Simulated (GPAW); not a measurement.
Crystal: SiO2.

```
CELL_PARAMETERS angstrom
3.97557 2.29530 2.61654
-3.97557 2.29530 2.61654
0.00000 -4.59060 2.61654
ATOMIC_POSITIONS crystal
Si 0.28433 0.50000 0.71567
O 0.00000 0.33352 0.66648
O 0.30949 0.69051 0.50000
O 0.66648 0.00000 0.33352
O 0.50000 0.30949 0.69051
Si 0.71567 0.28433 0.50000
Si 0.50000 0.71567 0.28433
O 0.33352 0.66648 0.00000
O 0.69051 0.50000 0.30949
```

The cell comes from a database or a generator and needn't be the stable form of this composition.

- Program: GPAW 26.7.0
- Task: relaxation of cell and atoms
- Functional: PBEsol
- Potentials or basis: PAW data sets generated in the run's folder for this functional
- Cutoff: 800 eV
- Basis: pw
- k mesh: 3 × 3 × 3
- Occupations: fermi-dirac, width 0.05 eV
- Spin: no spin polarisation

At the start: pressure 4.8 GPa; volume 15.92 Å³/atom.

How do energy, volume and symmetry change on relaxing?

Over 32 steps the energy falls by 7.9 meV/atom and the volume is 16.25 Å³/atom (+2.1 %); space group R32 (No. 155, to 0.05 Å).

Step by step:
```
step  energy change (eV)  largest force (eV/Å)  pressure (GPa)  volume (Å³)
   1              0.0000                0.5627            4.78       143.26
   2             -0.0208                0.4457            4.10       143.48
   3             -0.0460                0.2252            2.88       143.91
   4             -0.0594                0.2079            1.36       144.48
   5             -0.0573                0.3290           -0.08       145.11
   6             -0.0582                0.3140           -0.04       145.11
   7             -0.0598                0.2846            0.04       145.11
   8             -0.0619                0.2419            0.16       145.11
   9             -0.0640                0.1880            0.31       145.11
  10             -0.0658                0.1251            0.47       145.12
  11             -0.0670                0.0567            0.64       145.14
  12             -0.0675                0.0116            0.79       145.18
  13             -0.0675                0.0757            0.90       145.25
  14             -0.0675                0.0743            0.90       145.25
  15             -0.0676                0.0716            0.88       145.26
  16             -0.0677                0.0676            0.86       145.27
  17             -0.0678                0.0623            0.84       145.28
  18             -0.0679                0.0559            0.81       145.30
  19             -0.0681                0.0486            0.78       145.32
  20             -0.0682                0.0404            0.74       145.34
  21             -0.0684                0.0305            0.69       145.37
  22             -0.0686                0.0190            0.63       145.40
  23             -0.0688                0.0151            0.57       145.44
  24             -0.0691                0.0194            0.50       145.50
  25             -0.0693                0.0237            0.42       145.56
  26             -0.0695                0.0341            0.33       145.63
  27             -0.0697                0.0432            0.26       145.71
  28             -0.0699                0.0475            0.19       145.80
  29             -0.0703                0.0455            0.15       145.90
  30             -0.0707                0.0359            0.12       146.00
  31             -0.0711                0.0228            0.12       146.11
  32             -0.0714                0.0144            0.14       146.24
```

Final structure:
```
CELL_PARAMETERS angstrom
4.00006 2.30944 2.63833
-4.00006 2.30944 2.63833
0.00000 -4.61888 2.63833
ATOMIC_POSITIONS crystal
Si 0.28448 0.50000 0.71552
O 0.00000 0.33126 0.66874
O 0.30752 0.69248 0.50000
O 0.66874 0.00000 0.33126
O 0.50000 0.30752 0.69248
Si 0.71552 0.28448 0.50000
Si 0.50000 0.71552 0.28448
O 0.33126 0.66874 0.00000
O 0.69248 0.50000 0.30752
```

Caveat: the k mesh is coarse; the real-space grid changes only in steps as the cell moves.

Timing: the PBEsol cell relaxation behind this (9 atoms in its input) took 19 min of wall time on one thread of Arm Neoverse V2. The host was shared with other jobs.
